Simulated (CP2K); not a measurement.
Crystal: AlNi.

```xyz
2
Lattice="2.8810 0.0000 0.0000 0.0000 2.8810 0.0000 0.0000 0.0000 2.8810" Properties=species:S:1:pos:R:3 pbc="T T T"
Ni    1.4405    1.4405    1.4405
Al    0.0000    0.0000    0.0000
```

Program: CP2K 2026.2. Alike in all runs: task band structure; spin collinear, ferromagnetic start; cell as given; k mesh 9 × 9 × 9.

Question: Order these runs on this cell by their pressure, lowest first.
A. level PBEsol; potentials or basis GTH_POTENTIALS Ni GTH-PBE-q18; POTENTIAL_UZH Al GTH-PBE-q3; TZVP-MOLOPT-SR-GTH, TZVP-MOLOPT-PBE-GTH basis; smearing fermi-dirac 0.01 eV; EPS_DEFAULT 1.0E-9; NGRIDS 4; points a segment of the path (NPOINTS) 8; bands added on the path 6; CUTOFF of the grids 600 Ry
B. level LDA; potentials or basis GTH_POTENTIALS Ni GTH-PADE-q18, Al GTH-PADE-q3; TZVP-MOLOPT-SR-GTH, TZVP-MOLOPT-PBE-GTH basis; smearing fermi-dirac 0.05 eV; EPS_DEFAULT 1.0E-9; NGRIDS 4; points a segment of the path (NPOINTS) 8; bands added on the path 2; CUTOFF of the grids 600 Ry
C. level r2SCAN; potentials or basis POTENTIAL_UZH Ni GTH-SCAN-q18, Al GTH-SCAN-q3; TZVP-MOLOPT-SR-GTH, TZVP-MOLOPT-SCAN-GTH basis; smearing fermi-dirac 0.05 eV; EPS_DEFAULT 1.0E-10; NGRIDS 5; points a segment of the path (NPOINTS) 6; bands added on the path 6; CUTOFF of the grids 850 Ry

Answer: B (-10.2 GPa), C (-3.9 GPa), A (-1.9 GPa).

Caveats: the basis of atomic orbitals isn't converged, which shifts pressures, moduli and gaps; the potentials were made for another functional, which shifts forces and pressure (some runs).

Runs at the PBE level aren't shown here.

Wall-clock times with 2 atoms in the input: LDA band structure, 68 s; PBEsol band structure, 79 s; r2SCAN band structure, 3.2 min. They ran on 2 threads of Arm Neoverse V2. Launch command: `OMP_NUM_THREADS=2 cp2k.psmp -i alni_bands.inp -o alni_bands.out`. This isn't a like-for-like benchmark. The hosts were shared with other jobs, which can slow a run.
